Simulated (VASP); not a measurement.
# WS2 in VASP: further runs

Aim: see how the results for WS2 move with the level of theory and the settings. Levels: PBE+D3(BJ), HSE06, PBE0. Tasks: phonons, band structure.

Everything below comes from runs of VASP 6.6.1. Logs are shortened: lines on timing, memory, paths and dates and some standing lists are left out, and cuts for length are marked.

### 1 Starting point

The cell holds a slab with vacuum, 3 atoms: a = 3.160 Å, b = 3.160 Å, c = 21.125 Å, α = 90.00°, β = 90.00°, γ = 120.00°.

### 2 Phonons, PBE+D3(BJ)

Contents of POSCAR:

```
WS2
1.0
    3.1595117180      0.0000000000      0.0000000000
   -1.5797558590      2.7362174074      0.0000000000
    0.0000000000      0.0000000000     21.1250000000
  S               W
     2     1
Direct
     0.3333333300000021    0.6666666699999979    0.4253894794091693
     0.3333333300000021    0.6666666699999979    0.5746105205908307
     0.6666666699999979    0.3333333300000021    0.5000000000000000
```

Contents of INCAR.step1:

```
SYSTEM = WS2
ALGO     = Normal         ! electronic algorithm
EDIFF    = 1E-8           ! SCF threshold, eV
EDIFFG   = -0.002         ! ionic threshold
ENCUT    = 600            ! plane-wave cutoff, eV
GGA      = PE             ! functional
IBRION   = 2              ! ionic algorithm
ISIF     = 2              ! what is computed and relaxed
ISMEAR   = 0              ! smearing method
IVDW     = 12             ! dispersion correction
LASPH    = .True.         ! aspherical terms in the spheres
LATTICE_CONSTRAINTS= .TRUE. .TRUE. .FALSE.
LCHARG   = .False.        ! write CHGCAR
LREAL    = .False.        ! projectors in reciprocal space
LWAVE    = .False.        ! write WAVECAR
NELM     = 80             ! most SCF steps
NSW      = 40             ! ionic steps
PREC     = Accurate       ! precision mode
SIGMA    = 0.03           ! smearing width, eV
```

Contents of INCAR.step2:

```
SYSTEM = WS2
ALGO     = Normal         ! electronic algorithm
EDIFF    = 1E-8           ! SCF threshold, eV
ENCUT    = 600            ! plane-wave cutoff, eV
GGA      = PE             ! functional
IBRION   = 6              ! ionic algorithm
ISIF     = 2              ! what is computed and relaxed
ISMEAR   = 0              ! smearing method
IVDW     = 12             ! dispersion correction
LASPH    = .True.         ! aspherical terms in the spheres
LATTICE_CONSTRAINTS= .TRUE. .TRUE. .FALSE.
LCHARG   = .False.        ! write CHGCAR
LREAL    = .False.        ! projectors in reciprocal space
LWAVE    = .False.        ! write WAVECAR
NELM     = 80             ! most SCF steps
NFREE    = 2            
NSW      = 1              ! ionic steps
POTIM    = 0.015          ! step
PREC     = Accurate       ! precision mode
SIGMA    = 0.03           ! smearing width, eV
```

Contents of KPOINTS:

```
k-points
0
Gamma
  12 12 1
  0 0 0
```

Potentials or basis: VASP PAW PBE potentials, release 64 (S, W_sv).

Command:

```bash
cat potpaw_PBE.64/S/POTCAR potpaw_PBE.64/W_sv/POTCAR > POTCAR
cp INCAR.step1 INCAR
mpirun -np 1 vasp_std > vasp.out
cp CONTCAR POSCAR
cp INCAR.step2 INCAR
mpirun -np 1 vasp_std > vasp.out
```

OUTCAR:

```text
SYSTEM = WS2
   EDIFF = 1E-8
   ENCUT = 600
   GGA = PE
   IBRION = 6
   ISIF = 2
   ISMEAR = 0
   IVDW = 12
   LASPH = .True.
   LREAL = .False.
   NELM = 80
   NFREE = 2
   NSW = 1
   POTIM = 0.015
   PREC = Accurate
 IVDW          = 12

 ion  position               nearest neighbor table
   1  0.333  0.667  0.425-   3 2.41   3 2.41   3 2.41
   2  0.333  0.667  0.575-   3 2.41   3 2.41   3 2.41
   3  0.667  0.333  0.500-   1 2.41   2 2.41   1 2.41   2 2.41   1 2.41   2 2.41

  LATTYP: Found a hexagonal cell.
 ALAT       =     3.1595117180
 C/A-ratio  =     6.6861597251

  Lattice vectors:

 A1 = (   3.1595117180,   0.0000000000,   0.0000000000)
 A2 = (  -1.5797558590,   2.7362174074,   0.0000000000)
 A3 = (   0.0000000000,   0.0000000000,  21.1250000000)

Analysis of symmetry for initial positions (statically):
=====================================================================
 Subroutine PRICEL returns:
 Original cell was already a primitive cell.

 Routine SETGRP: Setting up the symmetry group for a
 hexagonal supercell.

 Subroutine GETGRP returns: Found 12 space group operations
 (whereof 12 operations were pure point group operations)
 out of a pool of 24 trial point group operations.

The static configuration has the point symmetry D_3h.

Analysis of symmetry for dynamics (positions and initial velocities):
=====================================================================
 Subroutine PRICEL returns:
 Original cell was already a primitive cell.

 Routine SETGRP: Setting up the symmetry group for a
 hexagonal supercell.

 Subroutine GETGRP returns: Found 12 space group operations
 (whereof 12 operations were pure point group operations)
 out of a pool of 24 trial point group operations.

The dynamic configuration has the point symmetry D_3h.

 Subroutine INISYM returns: Found 12 space group operations
 (whereof 12 operations are pure point group operations),
 and found     1 'primitive' translations

----------------------------------------------------------------------------------------

                                     Primitive cell

  volume of cell :     182.6280

  direct lattice vectors                    reciprocal lattice vectors
     3.159511718  0.000000000  0.000000000     0.316504602  0.182734018  0.000000000
    -1.579755859  2.736217407  0.000000000     0.000000000  0.365468035  0.000000000
     0.000000000  0.000000000 21.125000000     0.000000000  0.000000000  0.047337278

  length of vectors
     3.159511718  3.159511715 21.125000000     0.365468035  0.365468035  0.047337278

  position of ions in fractional coordinates (direct lattice)
     0.333333330  0.666666670  0.425389479
     0.333333330  0.666666670  0.574610521
     0.666666670  0.333333330  0.500000000

  ion indices of the primitive-cell ions
   primitive index   ion index
                 1           1
                 2           2
                 3           3

----------------------------------------------------------------------------------------

 KPOINTS: k-points

Automatic generation of k-mesh.
 Grid dimensions read from file:
 generate k-points for:   12   12    1

 Generating k-lattice:

  Cartesian coordinates                     Fractional coordinates (reciprocal lattice)
     0.026375384  0.015227835  0.000000000     0.083333333  0.000000000  0.000000000
     0.000000000  0.030455670  0.000000000     0.000000000  0.083333333  0.000000000
     0.000000000  0.000000000  0.047337278     0.000000000  0.000000000  1.000000000

  Length of vectors
     0.030455670  0.030455670  0.047337278

  Shift w.r.t. Gamma in fractional coordinates (k-lattice)
     0.000000000  0.000000000  0.000000000

 Subroutine IBZKPT returns following result:
 ===========================================

 Found     19 irreducible k-points:

 Following reciprocal coordinates:
            Coordinates               Weight
  0.000000  0.000000  0.000000      1.000000
  0.083333 -0.000000  0.000000      6.000000
  0.166667  0.000000  0.000000      6.000000
  0.250000  0.000000  0.000000      6.000000
  0.333333 -0.000000  0.000000      6.000000
  0.416667 -0.000000  0.000000      6.000000
[... 11 lines left out ...]
  0.333333  0.250000  0.000000     12.000000
  0.333333  0.333333  0.000000      2.000000
   k-points           NKPTS =     19   k-points in BZ     NKDIM =     19   number of bands    NBANDS=     17
   number of dos      NEDOS =    301   number of ions     NIONS =      3
   total plane-waves  NPLWV = 141120
   dimension x,y,z NGX =    28 NGY =   28 NGZ =  180
   dimension x,y,z NGXF=    56 NGYF=   56 NGZF=  360
   ions per type =               2   1
   NGX,Y,Z   is equivalent  to a cutoff of  14.73, 14.73, 14.17 a.u.
   NGXF,Y,Z  is equivalent  to a cutoff of  29.47, 29.47, 28.33 a.u.
 SYSTEM =  WS2
   PREC   = accura    normal or accurate (medium, high low for compatibility)
   ISTART =      0    job   : 0-new  1-cont  2-samecut
   ICHARG =      2    charge: 1-file 2-atom 10-const
   ISPIN  =      1    spin polarized calculation?
   LNONCOLLINEAR =      F non collinear calculations
   LSORBIT =      F    spin-orbit coupling
   LASPH  =      T    aspherical Exc in radial PAW
   ENCUT  =  600.0 eV  44.10 Ry    6.64 a.u.   6.31  6.31 42.19*2*pi/ulx,y,z
   NELM   =     80;   NELMIN=  2; NELMDL=  0     # of ELM steps
   EDIFF  = 0.1E-07   stopping-criterion for ELM
   LREAL  =      F    real-space projection
   EDIFFG = 0.1E-06   stopping-criterion for IOM
   NSW    =     73    number of steps for IOM
   IBRION =      6    ionic relax: 0-MD 1-quasi-New 2-CG
   NFREE  =      2    steps in history (QN), initial steepest desc. (CG)
   ISIF   =      2    stress and relaxation
   ISYM   =      2    0-nonsym 1-usesym 2-fastsym
   POTIM  = 0.0150    time-step for ionic-motion
   TEBEG  =    0.0;   TEEND  =   0.0 temperature during run
   PSTRESS=    0.0 pullay stress
   NELECT =      26.0000    total number of electrons
   NUPDOWN=      -1.0000    fix difference up-down
   EMIN   =  10.00;   EMAX   =-10.00  energy-range for DOS
   EFERMI =   0.00;   METHOD = LEGACY
   ISMEAR =     0;   SIGMA  =   0.03  broadening in eV -4-tet -1-fermi 0-gaus
   EFERMI_NEDOS =   21; number of points for ismear=-14 and -15
   IALGO  =     38    algorithm
   IMIX   =      4    mixing-type and parameters
     AMIX     =   0.40;   BMIX     =  1.00
     AMIX_MAG =   1.60;   BMIX_MAG =  1.00
  volume/ion in A,a.u.               =      60.88       410.81
  Fermi-wavevector in a.u.,A,eV,Ry     =   0.854824  1.615384  9.942111  0.730725
  Thomas-Fermi vector in A             =   1.971480
   LORBIT       =      0    0 simple, 1 ext, 2 COOP (PROOUT), +10 PAW based schemes
   GGA     = PE    functional components
   LHFCALC =     F    Hartree Fock is set to
   AEXX    =    0.0000 exact exchange contribution
   IVDW    =    12    specifies the selected vdW correction
   LEPSILON=     F    determine dielectric tensor
   LRPA    =     F    only Hartree local field effects (RPA)
 finite differences with symmetry
 non-spin polarized calculation
 Gauss-broadening in eV      SIGMA  =   0.03
  energy-cutoff  :      600.00
  volume of cell :      182.63
 maximum number of plane-waves:      6123
 NGX is ok and might be reduce to    28
   NGX = 13   NGY = 13   NGZ = 85

--------------------------------------- Ionic step        1  -------------------------------------------

 number of electron      25.9999999 magnetization

 Free energy of the ion-electron system (eV)
  ---------------------------------------------------
  ext. energy  EPLUGINS =         0.00000000
  ---------------------------------------------------
  free energy    TOTEN  =       -23.66693756 eV

  energy without entropy =      -23.66693756  energy(sigma->0) =      -23.66693756

------------------------ aborting loop because EDIFF is reached ----------------------------------------

 Edisp (eV)   -0.93060

 E8    (eV) :    -0.4184
[... 319 lines left out ...]
--------------------------------------- Ionic step        9  -------------------------------------------

 number of electron      25.9999998 magnetization

 Free energy of the ion-electron system (eV)
  ---------------------------------------------------
  ext. energy  EPLUGINS =         0.00000000
  ---------------------------------------------------
  free energy    TOTEN  =       -23.66326186 eV

  energy without entropy =      -23.66326186  energy(sigma->0) =      -23.66326186

 E-fermi :  -1.8672     XC(G=0):  -3.6803

 val. band max:       -2.0118127620   @ k =   0.3333   0.3333   0.0000
 cond. band min:      -0.0883592805   @ k =   0.3333   0.3333   0.0000
 fundamental gap:      1.9234534815
 Fermi energy:        -1.8672247021

 k-point     1 :       0.0000    0.0000    0.0000
  band No.  band energies     occupation
      1     -76.0184      2.00000
      2     -40.2697      2.00000
      3     -40.0960      2.00000
      4     -40.0960      2.00000
      5     -16.8332      2.00000
      6     -15.2086      2.00000
[... 403 lines left out ...]
  FREE ENERGIE OF THE ION-ELECTRON SYSTEM (eV)
  ---------------------------------------------------
  free  energy   TOTEN  =       -24.5938603532 eV

  energy  without entropy=      -24.5938603532  energy(sigma->0) =      -24.59386035

 INTERNAL STRAIN TENSORS FROM DISPLACED ATOMS
 ============================================

 INTERNAL STRAIN TENSOR FOR ION    1 for displacements in x,y,z  (eV/Angst):
          X           Y           Z          XY          YZ          ZX
  --------------------------------------------------------------------------------
  x     0.00000     0.00000    -0.00000    -3.45630    -0.00000    15.68710
  y    -3.45630     3.45630     0.00000    -0.00000    15.68711     0.00000
  z    11.26233    11.26233    31.34837    -0.00000     0.00000     0.00000

 INTERNAL STRAIN TENSOR FOR ION    3 for displacements in x,y,z  (eV/Angst):
          X           Y           Z          XY          YZ          ZX
  --------------------------------------------------------------------------------
  x     0.00000     0.00000     0.00000     6.91646     0.00000     0.00000
  y     6.91646    -6.91646     0.00000     0.00000     0.00000     0.00000
  z     0.00000     0.00000     0.00000    -0.00000     0.00000     0.00000

 Eigenvectors and eigenvalues of the dynamical matrix
 ----------------------------------------------------

   1 f  =   12.966638 THz    81.471787 2PiTHz  432.520473 cm-1    53.625680 meV
             X         Y         Z           dx          dy          dz
     -0.000000  1.824145  8.986353     0.000000    0.000000   -0.608840
     -0.000000  1.824145 12.138647    -0.000000    0.000000   -0.608840
      1.579756  0.912072 10.562500     0.000000   -0.000000    0.508553
[... 43 lines left out ...]
   9 f/i=    0.000396 THz     0.002487 2PiTHz    0.013202 cm-1     0.001637 meV
             X         Y         Z           dx          dy          dz
     -0.000000  1.824145  8.986353     0.356134   -0.049598    0.000000
     -0.000000  1.824145 12.138647     0.356134   -0.049598    0.000000
      1.579756  0.912072 10.562500     0.852825   -0.118771    0.000000

 ELASTIC MODULI CONTR FROM IONIC RELAXATION (kBar)
 Direction    XX          YY          ZZ          XY          YZ          ZX
 --------------------------------------------------------------------------------
 XX        -131.5224    -92.2733   -311.4645      0.0000      0.0000     -0.0000
 YY         -92.2733   -131.5224   -311.4645      0.0000      0.0000     -0.0000
 ZZ        -311.4645   -311.4645   -866.9525      0.0000      0.0000     -0.0000
 XY           0.0000      0.0000      0.0000    -19.6245      0.0000      0.0000
 YZ           0.0000      0.0000      0.0000      0.0000   -433.8891     -0.0000
 ZX          -0.0000     -0.0000     -0.0000      0.0000     -0.0000   -433.8889
 --------------------------------------------------------------------------------
```

It took 12 min on 1 thread of Intel Xeon 6975P-C (Granite Rapids), shared host; peak memory 0.61 GiB.

Results:

```yaml
Highest_phonon_frequency_at_Γ_LO-TO_splitting_left_out: 433 cm⁻¹
Dispersion_energy_per_atom: -0.310 eV
```

Phonon frequencies in cm⁻¹ (negative: imaginary):
```csv
q point,frequencies
"(0.000, 0.000, 0.000)",0 0 0 291 291 350 350 411 433
```

### 3 Band structure, PBE+D3(BJ)

Contents of INCAR:

```
SYSTEM = WS2
  PREC = Accurate
  ENCUT = 520
  EDIFF = 1E-7
  ISMEAR = 0
  SIGMA = 0.03
  LREAL = .False.
  LASPH = .True.
  NELM = 80
  ALGO = Fast
  ISIF = 2
  LWAVE = .False.
  LCHARG = .False.
  LMAXMIX = 4
  LDIPOL = .True.
  IDIPOL = 3
  DIPOL = 0.5 0.5 0.500
  GGA = PE
  IVDW = 12
  NBANDS = 20
  LVHAR = .True.
  LVACPOTAV = .True.
  KPAR = 4
```

Contents of KPOINTS:

```
regular mesh
0
Gamma
  9 9 1
  0 0 0
```

Contents of POSCAR:

```
WS2                                     
1.0
    3.1595117193      0.0000000000      0.0000000000
   -1.5797558596      2.7362174085      0.0000000000
    0.0000000000      0.0000000000     21.1250000000
  S               W             
     2     1
Direct
     0.3333333300000021    0.6666666699999979    0.4253894794286452
     0.3333333300000021    0.6666666699999979    0.5746105205713548
     0.6666666699999979    0.3333333300000021    0.5000000000000000
```

Contents of KPOINTS_OPT:

```
explicit points
3
Reciprocal
 0.0000000000  0.0000000000  0.0000000000 1
 0.5000000000  0.0000000000  0.0000000000 1
 0.3333333300  0.3333333300  0.0000000000 1
```

Potentials or basis: VASP PAW PBE potentials, release 64 (S, W_sv).

Command:

```bash
cat potpaw_PBE.64/S/POTCAR potpaw_PBE.64/W_sv/POTCAR > POTCAR
mpirun -np 4 vasp_std > vasp.out
```

It took 21 s on 4 MPI ranks of Intel Xeon Platinum 8488C (Sapphire Rapids), shared host; peak memory 0.33 GiB.

Results (log left out):

```
Free energy                            : -24.5965 eV
Band gap on the k mesh                 : 1.92 eV, direct
Band gap along the path                : 1.92 eV, direct
Dispersion energy per atom             : -0.310 eV
Ionisation potential of the upper face : 5.65 eV
```

Levels at points of the mesh, in eV from the valence-band top:
```tsv
k point	band 9	band 10	band 11	band 12	band 13	band 14	band 15	band 16	band 17	band 18
(0.00, 0.00, 0.00)	-2.81	-2.21	-1.57	-1.57	-0.14	2.94	2.94	3.07	3.07	5.00
```

Caveat: spin-orbit coupling is left out, which moves the levels of the heavy elements.

### 4 Band structure, HSE06

POSCAR is that of step 3.

Contents of INCAR.step1:

```
SYSTEM = WS2
  PREC = Accurate
  ENCUT = 520
  EDIFF = 1E-5
  ISMEAR = 0
  SIGMA = 0.03
  LREAL = .False.
  LASPH = .True.
  NELM = 80
  ALGO = Normal
  ISIF = 2
  LWAVE = .True.
  LCHARG = .False.
  LMAXMIX = 4
  LDIPOL = .True.
  IDIPOL = 3
  DIPOL = 0.5 0.5 0.500
  NBANDS = 20
  LVHAR = .True.
  LVACPOTAV = .True.
  KPAR = 4
  GGA = PE
```

Contents of INCAR.step2:

```
SYSTEM = WS2
  PREC = Accurate
  ENCUT = 520
  EDIFF = 1E-7
  ISMEAR = 0
  SIGMA = 0.03
  LREAL = .False.
  LASPH = .True.
  NELM = 80
  ALGO = Normal
  ISIF = 2
  LWAVE = .False.
  LCHARG = .False.
  LMAXMIX = 4
  LDIPOL = .True.
  IDIPOL = 3
  DIPOL = 0.5 0.5 0.500
  GGA = PE
  LHFCALC = .True.
  HFSCREEN = 0.2
  PRECFOCK = Fast
  NBANDS = 20
  LVHAR = .True.
  LVACPOTAV = .True.
  KPAR = 4
  ISTART = 1
```

KPOINTS is that of step 3.

KPOINTS_OPT is that of step 3.

Command:

```bash
cat potpaw_PBE.64/S/POTCAR potpaw_PBE.64/W_sv/POTCAR > POTCAR
cp INCAR.step1 INCAR
mpirun -np 4 vasp_std > vasp.out
cp INCAR.step2 INCAR
mpirun -np 4 vasp_std > vasp.out
```

It took 14 min on 4 MPI ranks of Intel Xeon Platinum 8488C (Sapphire Rapids), shared host; peak memory 0.49 GiB.

It converged, with:

- Free energy: -28.1899 eV
- Largest force: 0.464 eV/Å
- Band gap on the k mesh: 2.43 eV, direct
- Band gap along the path: 2.43 eV, direct
- Ionisation potential of the upper face: 6.06 eV

Forces in eV/Å, atoms in the order of the input:
```
S    0.000  0.000  0.464
S    0.000  0.000 -0.464
W    0.000  0.000  0.000
```

Levels at points of the mesh, in eV from the valence-band top:
| k point | band 11 | band 12 | band 13 | band 14 | band 15 | band 16 |
| --- | --- | --- | --- | --- | --- | --- |
| (0.00, 0.00, 0.00) | -1.79 | -1.79 | -0.18 | 3.68 | 3.68 | 3.78 |

Caveat: the PAW data sets were made with another functional, which shifts forces and pressure a little; spin-orbit coupling is left out, which moves the levels of the heavy elements.

[end of part 1 of 2]
